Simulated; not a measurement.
**Epitaxial strain in Sn: moduli and critical thickness**

Level of theory: DFT r2SCAN, scalar-relativistic, plane waves, PAW. Run with 500 eV cutoff, 12×12×8 k-mesh, Gaussian smearing of 0.10 eV, no spin polarisation.

The relaxed crystal:

```xyz
4
Lattice="3.2823 3.2823 0.0000 -3.2823 3.2823 0.0000 0.0000 0.0000 6.5645" Properties=species:S:1:pos:R:3 pbc="T T T"
Sn    0.0000    0.0000    3.2823
Sn   -1.6411    1.6411    1.6411
Sn    0.0000    3.2823    0.0000
Sn    1.6411    1.6411    4.9234
```

The a-b plane is strained alike in both directions, as on a substrate, while c and the atoms relax within the symmetry that the strain leaves. Stress is positive in compression; energies are free energies at the smearing used, per atom. Filled and empty bands just touch here, as in a zero-gap semiconductor; spin-orbit coupling, left out, could open a gap.

```csv
strain (%),c (Å),σ in plane (GPa),ΔE (meV/atom)
-3.0,6.7503,2.34,15.13
-2.0,6.6891,1.52,6.65
-1.0,6.6285,0.74,1.67
+0.0,6.5645,0.04,0.00
+1.0,6.5068,-0.64,1.38
+2.0,6.4452,-1.26,5.60
+3.0,6.3826,-1.82,12.41
```

Get the biaxial modulus twice, from the stresses and from the energies of the innermost pair.

From stress: M = −Δσ/Δε = (0.74 − (-0.64)) / 0.020 = 69 GPa. Two in-plane directions each store σε/2, so the energy density is Mε²: M = (mean ΔE)/(V ε²) = 1.53 meV / (35.361 Å³ × 0.010²) × 0.16022 GPa Å³/meV = 69 GPa. The two agree.

How well does Mε², with M from the stresses, predict the outermost points?

13.8 meV predicted against 15.1 computed at -3.0 %; 13.8 meV predicted against 12.4 computed at +3.0 %. Compression costs more than stretching, the usual sign of bonds that stiffen as they shorten.

How does c respond, and up to what thickness can a film with 1 % or 2 % misfit stay coherent on a thick substrate?

c answers with ε_c = −0.93 ε. In an isotropic solid that ratio is 2ν/(1 − ν), so ν = r/(2 + r) = 0.32. A film of thickness h stores Mε²h per area, 6.9 mJ/m² per nm at 1 %. The Matthews–Blakeslee balance for pure edge misfit dislocations, h = b/(8πf(1 + ν)) × (ln(h/b) + 1), with b taken as the in-plane vector a = 4.64 Å, solved by iteration, gives 4.6 nm at f = 1 % and 1.5 nm at 2 %. This is an isotropic estimate in which the moduli cancel; the real Burgers vector, glide system, anisotropy and slow kinetics can shift it by a factor of a few, mostly upward.

Wall-clock times with 4 atoms in the input, where recorded: r2SCAN single point, 76 s on one thread of Arm Neoverse V2; r2SCAN cell relaxation (6 runs), 3.1 to 3.6 min each on one thread of Intel Xeon Platinum 8488C (Sapphire Rapids). Launch command: `dft run input.yaml --threads 1 --pin off --max-ram 2560MiB --backend cpu --events-out ev --progress --plain --runs-dir out`. The times give a sense of scale, and aren't a controlled comparison. The hosts were shared with other jobs. The program was a development build.
